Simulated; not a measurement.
BaHg: band structure with RPBE

BaHg:

```xyz
2
Lattice="4.1788 0.0000 0.0000 0.0000 4.1788 0.0000 0.0000 0.0000 4.1788" Properties=species:S:1:pos:R:3 pbc="T T T"
Hg    2.0894    2.0894    2.0894
Ba    0.0000    0.0000    0.0000
```

The cell comes from a database or a generator and needn't be the stable form of this composition.

```
Program                             : unnamed code
Task                                : band structure
Functional                          : RPBE
Potentials or basis                 : built-in PAW
Cutoff                              : 420 eV (not typed: the program's choice for these potentials)
k mesh                              : 7 × 7 × 7
Occupations                         : fermi-dirac, width 0.05 eV
Spin                                : no spin polarisation
Path                                : [["G", "X", "M", "G", "R", "X"], ["M", "R"]]
Points for each segment of the path : 14
```

| Item | Value |
| --- | --- |
| Pressure | 1.9 GPa |
| Band gap on the k mesh | none (metal or under the smearing width) |

Levels at the corners of the path, in eV from the Fermi level:
| point | band 12 | band 13 | band 14 | band 15 | band 16 | band 17 | band 18 | band 19 |
| --- | --- | --- | --- | --- | --- | --- | --- | --- |
| Γ | -7.01 | -7.01 | -6.06 | 0.89 | 0.89 | 3.67 | 3.67 | 3.67 |
| X | -6.99 | -6.96 | -4.23 | -1.88 | 1.05 | 1.63 | 1.63 | 4.73 |
| M | -7.10 | -6.83 | -4.40 | 0.63 | 0.63 | 1.29 | 3.45 | 3.45 |
| Γ | -7.01 | -7.01 | -6.06 | 0.89 | 0.89 | 3.67 | 3.67 | 3.67 |
| R | -6.82 | -6.82 | -2.97 | -1.14 | -1.14 | -1.14 | 5.54 | 5.54 |
| X | -6.99 | -6.96 | -4.23 | -1.88 | 1.05 | 1.63 | 1.63 | 4.73 |
| M | -7.10 | -6.83 | -4.40 | 0.63 | 0.63 | 1.29 | 3.45 | 3.45 |
| R | -6.82 | -6.82 | -2.97 | -1.14 | -1.14 | -1.14 | 5.54 | 5.54 |

Wall time 2.8 s on 2 threads of Arm Neoverse V1, on a shared host, peak memory 0.33 GiB.

Caveat: spin-orbit coupling is left out, which moves the levels of the heavy elements; the PAW data sets come from PBE, with cores solved anew for the run's functional, which leaves a small shift of forces and pressure.
